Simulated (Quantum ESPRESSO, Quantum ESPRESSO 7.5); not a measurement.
## Nb(100) under a row of overlayers

Aim: how a monolayer of each of several elements shifts the work function of Nb(100).

Calculated with Quantum ESPRESSO 7.5; plane-wave DFT, PBEsol, GBRV ultrasoft pseudopotentials (geometry by pw.x at PBE, GBRV ultrasoft).

**Measured values to reproduce.**

For Nb (clean (100) face), “Anisotropic work function of elemental crystals” (2019, arxiv:1902.07811) quotes earlier work: work function (clean (100) face) 3.97 eV.

Most raw output is cut from this account.

## 1. Starting point

The cell holds 5 atoms: 5 Nb. Cell: a = 3.300 Å, b = 3.300 Å, c = 22.600 Å, α = 90.0°, β = 90.0°, γ = 90.0°. It derives from Nb. Vacuum lies along c.

This is the clean slab. Each overlayer is one atom a surface cell, set on the hollow site and held there by symmetry.

## 2. Relaxation with pw.x, clean face, with nosym = False

A first try, with the settings that serve most slabs.

Input file clean.relax.try.in:

```
&control
  prefix = 'clean.relax'
  outdir = './out'
  pseudo_dir = './pseudo'
  nstep = 40
  forc_conv_thr = 0.001
  calculation = 'relax'
/
&system
  ibrav = 0
  nat = 5
  ntyp = 1
  ecutwfc = 40
  ecutrho = 200
  occupations = 'smearing'
  smearing = 'mv'
  degauss = 0.02
/
&electrons
  conv_thr = 1e-07
  mixing_beta = 0.4
  electron_maxstep = 120
  mixing_mode = 'local-TF'
/
&ions
/
ATOMIC_SPECIES
  Nb  92.9064  nb_pbe_v1.uspp.F.UPF
CELL_PARAMETERS angstrom
  3.30000000000000 0.00000000000000 0.00000000000000
  0.00000000000000 3.30000000000000 0.00000000000000
  0.00000000000000 0.00000000000000 22.60000000000000
ATOMIC_POSITIONS crystal
  Nb  0.000000000000 0.000000000000 0.353982300885 0 0 0
  Nb  0.500000000000 0.500000000000 0.426991150442 0 0 0
  Nb  0.000000000000 0.000000000000 0.500000000000 0 0 0
  Nb  0.500000000000 0.500000000000 0.573008849558
  Nb  0.000000000000 0.000000000000 0.646017699115
K_POINTS automatic
  8 8 1 0 0 0
```

Started as:

```bash
OMP_NUM_THREADS=1 mpirun -n 4 pw.x -nk 4 -in clean.relax.try.in > clean.relax.try.out
```

It took 67 s on 4 MPI ranks of Arm Neoverse V1, shared host; peak memory 0.51 GiB.

This try failed: “checkallsym (1): some of the original symmetry operations not satisfied”.

The message: “checkallsym (1): some of the original symmetry operations not satisfied”. The slab starts symmetric, and holding atoms on one side alone breaks that symmetry at the first step; without symmetry the check falls away, at the price of more k points.

## 3. Relaxation with pw.x, clean face

The run is repeated without symmetry.

The upper layers and the overlayer are relaxed in a plain periodic cell; the small field of the images is left in for this step. Atoms flagged 0 0 0 are held.

clean.relax.in is the input of step 2 with these lines changed:

```diff
@@ -17,2 +17,3 @@
   degauss = 0.02
+  nosym = .true.
 /
```

Started as:

```bash
OMP_NUM_THREADS=1 mpirun -n 4 pw.x -nk 4 -in clean.relax.in > clean.relax.out
```

Elapsed: 11 min, on 4 MPI ranks; peak memory 0.72 GiB.

The steps of the relaxation:

| step | energy less that of the first step (eV) | largest force (eV/Å) |
| --- | --- | --- |
| 1 | 0.0000 | 1.2232 |
| 2 | -0.0533 | 0.9904 |
| 3 | -0.0955 | 0.7559 |
| 4 | -0.1286 | 0.3776 |
| 5 | -0.1341 | 0.2379 |
| 6 | -0.1356 | 0.2290 |
| 7 | -0.1373 | 0.2088 |
| 8 | -0.1396 | 0.1687 |
| 9 | -0.1422 | 0.1062 |
| 10 | -0.1439 | 0.0102 |
| 11 | -0.1439 | 0.0006 |

The atoms that moved most (Å):

| atom | dx | dy | dz | length |
| --- | --- | --- | --- | --- |
| Nb5 | 0.000 | 0.000 | -0.175 | 0.175 |
| Nb4 | 0.000 | 0.000 | 0.045 | 0.045 |

Final coordinates:

```cif
data_structure
_symmetry_space_group_name_H-M 'P 1'
_symmetry_Int_Tables_number 1
_cell_length_a 3.3000
_cell_length_b 3.3000
_cell_length_c 22.6000
_cell_angle_alpha 90.000
_cell_angle_beta 90.000
_cell_angle_gamma 90.000
_cell_volume 246.11
loop_
_atom_site_label
_atom_site_type_symbol
_atom_site_fract_x
_atom_site_fract_y
_atom_site_fract_z
_atom_site_occupancy
Nb1 Nb 0.00000 0.00000 0.35398 1
Nb2 Nb 0.50000 0.50000 0.42699 1
Nb3 Nb 0.00000 0.00000 0.50000 1
Nb4 Nb 0.50000 0.50000 0.57499 1
Nb5 Nb 0.00000 0.00000 0.63826 1
```

The relaxation lowers the energy by 29 meV an atom. On the free atoms the largest force ends at 0.001 eV/Å.

Read from the output:

* free energy: -8019.4544 eV
* Fermi energy: 4.446 eV

## 4. SCF with pw.x, clean face

Open boundaries by another road: assume_isolated = 'esm' with bc1, the slab centred on z = 0.

Level of this step: plane-wave DFT, PBEsol, GBRV ultrasoft pseudopotentials (Quantum ESPRESSO 7.5).

Input file clean.esm.in:

```
&control
  prefix = 'clean.esm'
  outdir = './out'
  pseudo_dir = './pseudo'
  calculation = 'scf'
  tprnfor = .true.
/
&system
  ibrav = 0
  nat = 5
  ntyp = 1
  ecutwfc = 40
  ecutrho = 200
  occupations = 'smearing'
  smearing = 'mv'
  degauss = 0.02
  assume_isolated = 'esm'
  esm_bc = 'bc1'
/
&electrons
  conv_thr = 1e-07
  mixing_beta = 0.4
  electron_maxstep = 120
  mixing_mode = 'local-TF'
/
ATOMIC_SPECIES
  Nb  92.9064  nb_pbesol_v1.uspp.F.UPF
CELL_PARAMETERS angstrom
  3.30000000000000 0.00000000000000 0.00000000000000
  0.00000000000000 3.30000000000000 0.00000000000000
  0.00000000000000 0.00000000000000 22.60000000000000
ATOMIC_POSITIONS crystal
  Nb  0.000000000000 0.000000000000 -0.142136644900
  Nb  0.500000000000 0.500000000000 -0.069127795400
  Nb  0.000000000000 0.000000000000 0.003881054200
  Nb  0.499999993000 0.499999983000 0.078872726400
  Nb  0.000000001600 -0.000000021400 0.142136644900
K_POINTS automatic
  8 8 1 0 0 0
```

Started as:

```bash
OMP_NUM_THREADS=1 mpirun -n 4 pw.x -nk 4 -in clean.esm.in > clean.esm.out
```

It took 2 min on 4 MPI ranks; peak memory 0.66 GiB.

This step gave:

- free energy: -8018.6156 eV
- Fermi energy: -3.762 eV
- vacuum line at the lower end of the cell, over the Fermi level: 3.832 eV
- vacuum line at the upper end of the cell, over the Fermi level: 3.691 eV

The potential energy, planar mean oscillates, so the rows of the table below give means over windows of 1.59 Å about each position, cut where the curve ends. Its maxima inside the range that stand out by 2 % of the span (Å: eV): -2.4: -6.37, -0.8: -6.64, 0.9: -5.84, 2.5: -10.5. Its minima: -3.2: -21.4, -1.6: -21.1, 0.1: -21.3, 1.8: -21.3, 3.2: -21.7.

Electrostatic potential energy of an electron; zero at the Fermi level. Potential energy, planar mean against z; means over each step:

| z (Å) | potential energy, planar mean (eV) |
| --- | --- |
| -10.51 | 3.83 |
| -8.92 | 3.83 |
| -7.33 | 3.82 |
| -5.74 | 3.54 |
| -4.15 | -4.28 |
| -2.56 | -13.6 |
| -0.97 | -13.6 |
| 0.62 | -13.2 |
| 2.21 | -16.2 |
| 3.80 | -9.23 |
| 5.39 | 3.16 |
| 6.98 | 3.67 |
| 8.57 | 3.69 |
| 10.16 | 3.69 |

The vacuum levels are read from the outermost 0.7 Å of the cell on either side.

The run needed 56 iterations to bring the estimated error under 1e-07 Ry; the largest force on any atom, held or free, is 1.71 eV/Å.

Inside the slab this potential holds the local part of the pseudopotentials, which can be repulsive at the nuclei; only its value in the vacuum has a meaning of its own.

## 5. Projected density of states, clean face

projwfc.x splits the states by atom and orbital; the spilling says how much the atomic basis misses.

Input file clean.pdos.in:

```
&projwfc
  prefix = 'clean.esm'
  outdir = './out'
  filpdos = 'clean.pdos'
  Emin = -11.762
  Emax = 0.238
  DeltaE = 0.1
  ngauss = 0
  degauss = 0.01
/
```

Started as:

```bash
OMP_NUM_THREADS=1 mpirun -n 4 projwfc.x -in clean.pdos.in > clean.pdos.out
```

The job ended after 1.3 s (4 MPI ranks; peak memory 0.1 GiB; 5 s of CPU time).

Numbers from this step:

```
spilling of the projection : 7.00e-4
```

Projected DOS an atom over height of the atomic layer and energy from the Fermi level. Columns are the atomic layers from the bottom up.

Ten even steps from '_' (0.00 states/eV) to '@' (2.39 states/eV), each cell a mean:
```
##::--::##
@@------@@
@@--::--##
##++++==**
##++++==##
##++******
**##**##**
==++==++==
++**++++==
==++==++==
::==++++--
....::::..
__________
__________
__________
__________
__________
__________
__________
__________
__________
__________
```
Columns: height of the atomic layer (Å) from -3.21 to 3.21 (not evenly spaced); rows upwards: energy from the Fermi level (eV) from -8.00 to 1.10.

The atomic orbitals miss 0.1 % of the occupied states; for empty states the projections can miss much more.

## 6. Relaxing the ions, Cl overlayer

Level of this step: plane-wave DFT, PBE, GBRV ultrasoft pseudopotentials (Quantum ESPRESSO 7.5).

System of this step: Nb(100), 5 layers, one monolayer of Cl on hollow sites. The cell holds 6 atoms: 5 Nb and 1 Cl. Cell: a = 3.300 Å, b = 3.300 Å, c = 25.600 Å, α = 90.0°, β = 90.0°, γ = 90.0°. It derives from Nb. Vacuum lies along c.

Input file Cl.relax.in:

```
&control
  prefix = 'Cl.relax'
  outdir = './out'
  pseudo_dir = './pseudo'
  nstep = 40
  forc_conv_thr = 0.001
  calculation = 'relax'
/
&system
  ibrav = 0
  nat = 6
  ntyp = 2
  ecutwfc = 40
  ecutrho = 200
  occupations = 'smearing'
  smearing = 'mv'
  degauss = 0.02
/
&electrons
  conv_thr = 1e-07
  mixing_beta = 0.4
  electron_maxstep = 120
  mixing_mode = 'local-TF'
/
&ions
/
ATOMIC_SPECIES
  Nb  92.9064  nb_pbe_v1.uspp.F.UPF
  Cl  35.4500  cl_pbe_v1.4.uspp.F.UPF
CELL_PARAMETERS angstrom
  3.30000000000000 0.00000000000000 0.00000000000000
  0.00000000000000 3.30000000000000 0.00000000000000
  0.00000000000000 0.00000000000000 25.60000000000000
ATOMIC_POSITIONS crystal
  Nb  0.000000000000 0.000000000000 0.324218750000 0 0 0
  Nb  0.500000000000 0.500000000000 0.388671875000 0 0 0
  Nb  0.000000000000 0.000000000000 0.453125000000 0 0 0
  Nb  0.500000000000 0.500000000000 0.517578125000
  Nb  0.000000000000 0.000000000000 0.582031250000
  Cl  0.500000000000 0.500000000000 0.631912089453
K_POINTS automatic
  8 8 1 0 0 0
```

Started as:

```bash
OMP_NUM_THREADS=1 mpirun -n 4 pw.x -nk 4 -in Cl.relax.in > Cl.relax.out
```

It took 7.8 min on 4 MPI ranks; peak memory 0.75 GiB.

Step by step:

| step | energy less that of the first step (eV) | largest force (eV/Å) |
| --- | --- | --- |
| 1 | 0.0000 | 1.1704 |
| 2 | -0.0373 | 1.0012 |
| 3 | -0.0714 | 0.7996 |
| 4 | -0.1080 | 0.4698 |
| 5 | -0.1275 | 0.2510 |
| 6 | -0.1287 | 0.1882 |
| 7 | -0.1296 | 0.1320 |
| 8 | -0.1303 | 0.0536 |
| 9 | -0.1305 | 0.0024 |

The atoms that moved most (Å):

| atom | dx | dy | dz | length |
| --- | --- | --- | --- | --- |
| Nb5 | 0.000 | 0.000 | -0.147 | 0.147 |
| Cl6 | 0.000 | 0.000 | 0.104 | 0.104 |
| Nb4 | 0.000 | 0.000 | -0.018 | 0.018 |

Final coordinates:

```cif
data_structure
_symmetry_space_group_name_H-M 'P 1'
_symmetry_Int_Tables_number 1
_cell_length_a 3.3000
_cell_length_b 3.3000
_cell_length_c 25.6000
_cell_angle_alpha 90.000
_cell_angle_beta 90.000
_cell_angle_gamma 90.000
_cell_volume 278.78
loop_
_atom_site_label
_atom_site_type_symbol
_atom_site_fract_x
_atom_site_fract_y
_atom_site_fract_z
_atom_site_occupancy
Nb1 Nb 0.00000 0.00000 0.32422 1
Nb2 Nb 0.50000 0.50000 0.38867 1
Nb3 Nb 0.00000 0.00000 0.45313 1
Nb4 Nb 0.50000 0.50000 0.51686 1
Nb5 Nb 0.00000 0.00000 0.57630 1
Cl6 Cl 0.50000 0.50000 0.63598 1
```

The relaxation lowers the energy by 22 meV an atom. On the free atoms the largest force ends at 0.002 eV/Å.

This step gave:

* free energy: -8474.8365 eV
* Fermi energy: 4.194 eV

## 7. SCF with pw.x, Cl overlayer

Level of this step: plane-wave DFT, PBEsol, GBRV ultrasoft pseudopotentials (Quantum ESPRESSO 7.5).

Input file Cl.esm.in:

```
&control
  prefix = 'Cl.esm'
  outdir = './out'
  pseudo_dir = './pseudo'
  calculation = 'scf'
  tprnfor = .true.
/
&system
  ibrav = 0
  nat = 6
  ntyp = 2
  ecutwfc = 40
  ecutrho = 200
  occupations = 'smearing'
  smearing = 'mv'
  degauss = 0.02
  assume_isolated = 'esm'
  esm_bc = 'bc1'
/
&electrons
  conv_thr = 1e-07
  mixing_beta = 0.4
  electron_maxstep = 120
  mixing_mode = 'local-TF'
/
ATOMIC_SPECIES
  Nb  92.9064  nb_pbesol_v1.uspp.F.UPF
  Cl  35.4500  cl_pbesol_v1.4.uspp.F.UPF
CELL_PARAMETERS angstrom
  3.30000000000000 0.00000000000000 0.00000000000000
  0.00000000000000 3.30000000000000 0.00000000000000
  0.00000000000000 0.00000000000000 25.60000000000000
ATOMIC_POSITIONS crystal
  Nb  0.000000000000 0.000000000000 -0.155880275900
  Nb  0.500000000000 0.500000000000 -0.091427150900
  Nb  0.000000000000 0.000000000000 -0.026974025900
  Nb  0.500000000000 0.500000000000 0.036756757900
  Nb  0.000000000000 0.000000000000 0.096196962400
  Cl  0.500000000000 0.500000000000 0.155880275900
K_POINTS automatic
  8 8 1 0 0 0
```

Started as:

```bash
OMP_NUM_THREADS=1 mpirun -n 4 pw.x -nk 4 -in Cl.esm.in > Cl.esm.out
```

It took 2.9 min on 4 MPI ranks; peak memory 0.7 GiB; 12 min of CPU time.

This step gave:

| Item | Value |
| --- | --- |
| free energy | -8473.0341 eV |
| Fermi energy | -3.946 eV |
| vacuum line at the lower end of the cell, over the Fermi level | 3.810 eV |
| vacuum line at the upper end of the cell, over the Fermi level | 4.083 eV |

The potential energy, planar mean oscillates, so the rows of the table below give means over windows of 1.59 Å about each position, cut where the curve ends. Its maxima inside the range that stand out by 2 % of the span (Å: eV): -3.2: -6.42, -1.5: -6.59, 0.1: -6.84, 1.7: -8.81, 3.3: -6.25. Its minima: -4.0: -21.5, -2.4: -21.0, -0.7: -21.4, 0.9: -21.2, 2.5: -22.5, 4.0: -14.0.

Electrostatic potential energy of an electron; zero at the Fermi level. Table of potential energy, planar mean by z; means over each step:

z (Å), potential energy, planar mean (eV) and a bar from the least value:
```
   -11.95        3.8 ##############################
   -10.36        3.8 ##############################
    -8.77        3.8 ##############################
    -7.18        3.7 #############################
    -5.59        1.8 ###########################
    -4.00      -13.7 ###
    -2.41      -14.0 ##
    -0.82      -14.1 ##
     0.77      -14.2 ##
     2.36      -15.4 
     3.95       -8.2 ###########
     5.54        3.4 #############################
     7.13        4.1 ##############################
     8.72        4.1 ##############################
    10.31        4.1 ##############################
    11.90        4.1 ##############################
```

The covered face stands at 4.08 eV against 3.69 eV when clean.

Inside the slab this potential holds the local part of the pseudopotentials, which can be repulsive at the nuclei; only its value in the vacuum has a meaning of its own.

## 8. Projected density of states, Cl overlayer

Input file Cl.pdos.in:

```
&projwfc
  prefix = 'Cl.esm'
  outdir = './out'
  filpdos = 'Cl.pdos'
  Emin = -11.947
  Emax = 0.054
  DeltaE = 0.1
  ngauss = 0
  degauss = 0.01
/
```

Started as:

```bash
OMP_NUM_THREADS=1 mpirun -n 4 projwfc.x -in Cl.pdos.in > Cl.pdos.out
```

Run time: 1.6 s. Hardware: 4 MPI ranks; peak memory 0.11 GiB.

Read from the output:

* spilling of the projection: 0.0012

Projected DOS an atom over height of the atomic layer and energy from the Fermi level. Columns are the atomic layers from the bottom up.

Ten even steps from '0' (0.00 states/eV) to '9' (3.49 states/eV), each cell a mean:
```
412140
722261
622240
432230
433230
544530
444530
233330
343320
233210
133310
011110
000000
000002
000014
000001
000019
000003
000015
000003
000000
000000
```
Columns: height of the atomic layer (Å) from -3.99 to 3.99; rows upwards: energy from the Fermi level (eV) from -8.00 to 1.000.

The atomic orbitals miss 0.1 % of the occupied states; for empty states the projections can miss much more.

## 9. Relaxing the ions, Br overlayer

Level of this step: plane-wave DFT, PBE, GBRV ultrasoft pseudopotentials (Quantum ESPRESSO 7.5).

System of this step: Nb(100), 5 layers, one monolayer of Br on hollow sites. The cell holds 6 atoms: 5 Nb and 1 Br. Cell: a = 3.300 Å, b = 3.300 Å, c = 25.600 Å, α = 90.0°, β = 90.0°, γ = 90.0°. It derives from Nb. Vacuum lies along c.

Input file Br.relax.in:

```
&control
  prefix = 'Br.relax'
  outdir = './out'
  pseudo_dir = './pseudo'
  nstep = 40
  forc_conv_thr = 0.001
  calculation = 'relax'
/
&system
  ibrav = 0
  nat = 6
  ntyp = 2
  ecutwfc = 40
  ecutrho = 200
  occupations = 'smearing'
  smearing = 'mv'
  degauss = 0.02
/
&electrons
  conv_thr = 1e-07
  mixing_beta = 0.4
  electron_maxstep = 120
  mixing_mode = 'local-TF'
/
&ions
/
ATOMIC_SPECIES
  Nb  92.9064  nb_pbe_v1.uspp.F.UPF
  Br  79.9040  br_pbe_v1.4.uspp.F.UPF
CELL_PARAMETERS angstrom
  3.30000000000000 0.00000000000000 0.00000000000000
  0.00000000000000 3.30000000000000 0.00000000000000
  0.00000000000000 0.00000000000000 25.60000000000000
ATOMIC_POSITIONS crystal
  Nb  0.000000000000 0.000000000000 0.324218750000 0 0 0
  Nb  0.500000000000 0.500000000000 0.388671875000 0 0 0
  Nb  0.000000000000 0.000000000000 0.453125000000 0 0 0
  Nb  0.500000000000 0.500000000000 0.517578125000
  Nb  0.000000000000 0.000000000000 0.582031250000
  Br  0.500000000000 0.500000000000 0.645266669361
K_POINTS automatic
  8 8 1 0 0 0
```

Started as:

```bash
OMP_NUM_THREADS=1 mpirun -n 4 pw.x -nk 4 -in Br.relax.in > Br.relax.out
```

Elapsed: 11 min, on 4 MPI ranks; peak memory 0.75 GiB.

Relaxation path:

| step | energy less that of the first step (eV) | largest force (eV/Å) |
| --- | --- | --- |
| 1 | 0.0000 | 0.6229 |
| 2 | -0.0084 | 0.5312 |
| 3 | -0.0159 | 0.4315 |
| 4 | -0.0239 | 0.2828 |
| 5 | -0.0291 | 0.1162 |
| 6 | -0.0296 | 0.1112 |
| 7 | -0.0305 | 0.1085 |
| 8 | -0.0318 | 0.1155 |
| 9 | -0.0328 | 0.1068 |
| 10 | -0.0333 | 0.0941 |
| 11 | -0.0338 | 0.0990 |
| 12 | -0.0345 | 0.0836 |
| 13 | -0.0350 | 0.0354 |
| 14 | -0.0351 | 0.0159 |

The atoms that moved most (Å):

| atom | dx | dy | dz | length |
| --- | --- | --- | --- | --- |
| Nb5 | 0.000 | 0.000 | -0.125 | 0.125 |
| Br6 | 0.000 | 0.000 | -0.052 | 0.052 |
| Nb4 | 0.000 | 0.000 | -0.023 | 0.023 |

The relaxation lowers the energy by 6 meV an atom. On the free atoms the largest force ends at 0.016 eV/Å.

This step gave:

```
free energy  : -8658.8529 eV
Fermi energy : 4.440 eV
```

## 10. Self-consistent run, Br overlayer

Level of this step: plane-wave DFT, PBEsol, GBRV ultrasoft pseudopotentials (Quantum ESPRESSO 7.5).

Input file Br.esm.in:

```
&control
  prefix = 'Br.esm'
  outdir = './out'
  pseudo_dir = './pseudo'
  calculation = 'scf'
  tprnfor = .true.
/
&system
  ibrav = 0
  nat = 6
  ntyp = 2
  ecutwfc = 40
  ecutrho = 200
  occupations = 'smearing'
  smearing = 'mv'
  degauss = 0.02
  assume_isolated = 'esm'
  esm_bc = 'bc1'
/
&electrons
  conv_thr = 1e-07
  mixing_beta = 0.4
  electron_maxstep = 120
  mixing_mode = 'local-TF'
/
ATOMIC_SPECIES
  Nb  92.9064  nb_pbesol_v1.uspp.F.UPF
  Br  79.9040  br_pbesol_v1.4.uspp.F.UPF
CELL_PARAMETERS angstrom
  3.30000000000000 0.00000000000000 0.00000000000000
  0.00000000000000 3.30000000000000 0.00000000000000
  0.00000000000000 0.00000000000000 25.60000000000000
ATOMIC_POSITIONS crystal
  Nb  0.000000000000 0.000000000000 -0.159516663150
  Nb  0.500000000000 0.500000000000 -0.095063538150
  Nb  0.000000000000 0.000000000000 -0.030610413150
  Nb  0.500000000000 0.500000000000 0.032934279250
  Nb  0.000000000000 0.000000000000 0.093397778350
  Br  0.500000000000 0.500000000000 0.159516663150
K_POINTS automatic
  8 8 1 0 0 0
```

Started as:

```bash
OMP_NUM_THREADS=1 mpirun -n 4 pw.x -nk 4 -in Br.esm.in > Br.esm.out
```

Run time: 3 min. Hardware: 4 MPI ranks; peak memory 0.75 GiB; 12 min of CPU time.

Numbers from this step:

```
free energy                                                    : -8572.0745 eV
Fermi energy                                                   : -3.851 eV
vacuum line at the lower end of the cell, over the Fermi level : 3.804 eV
vacuum line at the upper end of the cell, over the Fermi level : 3.899 eV
```

The potential energy, planar mean oscillates, so the rows of the table below give means over windows of 1.65 Å about each position, cut where the curve ends. Its maxima inside the range that stand out by 2 % of the span (Å: eV): -3.3: -6.52, -1.6: -6.54, 0.0: -6.96, 1.6: -8.27, 4.1: 6.18. Its minima: -4.1: -21.5, -2.4: -21.1, -0.8: -21.4, 0.8: -21.1, 2.4: -22.4, 4.7: -2.86.

Electrostatic potential energy of an electron; zero at the Fermi level. Potential energy, planar mean against z; means over each step:

| z (Å) | potential energy, planar mean (eV) |
| --- | --- |
| -11.92 | 3.80 |
| -10.27 | 3.80 |
| -8.62 | 3.80 |
| -6.96 | 3.65 |
| -5.31 | -0.789 |
| -3.66 | -13.8 |
| -2.01 | -13.8 |
| -0.36 | -14.0 |
| 1.29 | -15.0 |
| 2.94 | -12.3 |
| 4.59 | 1.65 |
| 6.24 | 3.73 |
| 7.89 | 3.90 |
| 9.54 | 3.90 |
| 11.19 | 3.90 |

The covered face stands at 3.90 eV against 3.69 eV when clean.

Inside the slab this potential holds the local part of the pseudopotentials, which can be repulsive at the nuclei; only its value in the vacuum has a meaning of its own.

## 11. Projections on atomic orbitals, Br overlayer

Input file Br.pdos.in:

```
&projwfc
  prefix = 'Br.esm'
  outdir = './out'
  filpdos = 'Br.pdos'
  Emin = -11.851
  Emax = 0.149
  DeltaE = 0.1
  ngauss = 0
  degauss = 0.01
/
```

Started as:

```bash
OMP_NUM_THREADS=1 mpirun -n 4 projwfc.x -in Br.pdos.in > Br.pdos.out
```

The job ended after 1.6 s (4 MPI ranks; peak memory 0.11 GiB).

Projected DOS an atom over height of the atomic layer and energy from the Fermi level. Columns are the atomic layers from the bottom up.

Ten even steps from '0' (0.00 states/eV) to '9' (3.10 states/eV), each cell a mean:
```
622250
932361
632340
543330
434330
555640
454520
243430
444320
244310
134323
001111
000013
000000
000003
000029
000002
000014
000014
000001
000000
000000
```
Columns: height of the atomic layer (Å) from -4.08 to 4.08; rows upwards: energy from the Fermi level (eV) from -8.00 to 0.800.

The atomic orbitals miss 0.1 % of the occupied states; for empty states the projections can miss much more.

[end of part 1 of 2]

[Logs are printed without paths, hosts, clocks, repeated set-up lines and the standing remarks that a program may print on its own settings, such as how far it seeks lower states.]

[Hosts, paths, dates, database ids (printed as entryN), source tags and the programs' standing remarks are cut or masked in the printed files.]

[Maps of the electrostatic potential energy from the unnamed code leave out the sawtooth potential of an applied field or a dipole correction, so their vacuum need not be flat; planar profiles and work functions include it.]
